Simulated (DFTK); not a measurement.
Crystal: HfS2.

```xyz
3
Lattice="3.6397 0.0000 0.0000 -1.8198 3.1520 0.0000 0.0000 0.0000 6.0556" Properties=species:S:1:pos:R:3 pbc="T T T"
Hf    0.0000    0.0000    0.0000
S     0.0000    2.1014    1.4294
S     1.8198    1.0507    4.6262
```

The cell is a database's computed one.

Base run:

```yaml
Program: DFTK 0.8.2
Functional: RPBE
Potentials_or_basis: SG15 1.2 (PBE)
Cutoff: 1225 eV
k_mesh: 7 × 7 × 4
Occupations: fermi-dirac, width 0.05 eV
Spin: no spin polarisation
```

Its results: band gap on the k mesh 1.32 eV, indirect (least direct gap 2.00 eV); pressure 5.0 GPa; largest force 0.416 eV/Å.

Question: After a change of settings the same cell gave: band gap on the k mesh 1.23 eV, indirect (least direct gap 1.89 eV); pressure 4.6 GPa; largest force 0.320 eV/Å. Which change was it?
A. functional from RPBE to WC
B. functional from RPBE to AM05
C. functional from RPBE to BLYP
D. functional from RPBE to LDA

Answer: C.

Caveats: the potentials were made for another functional, which shifts forces and pressure; spin-orbit coupling is left out, which moves the levels of the heavy elements; an odd mesh through Γ misses points on the zone boundary, where band edges often lie; this functional lacks dispersion, which binds the layers, so the pressure and a relaxed spacing across them are unreliable.

Runs at the PBE level aren't shown here.

Time and hardware: 6 timed runs behind this (inputs of 3 atoms) took 7.6 to 8.2 min of wall time each (median 7.9 min), on one thread of Intel Xeon Platinum 8259CL (Skylake/Cascade Lake). Of these: LDA single point, 7.7 min; WC single point, 7.8 min; BLYP single point, 8 min; AM05 single point, 8.1 min; RPBE single point, 8.2 min. This isn't a like-for-like benchmark. The hosts were shared with other jobs, which can slow a run.
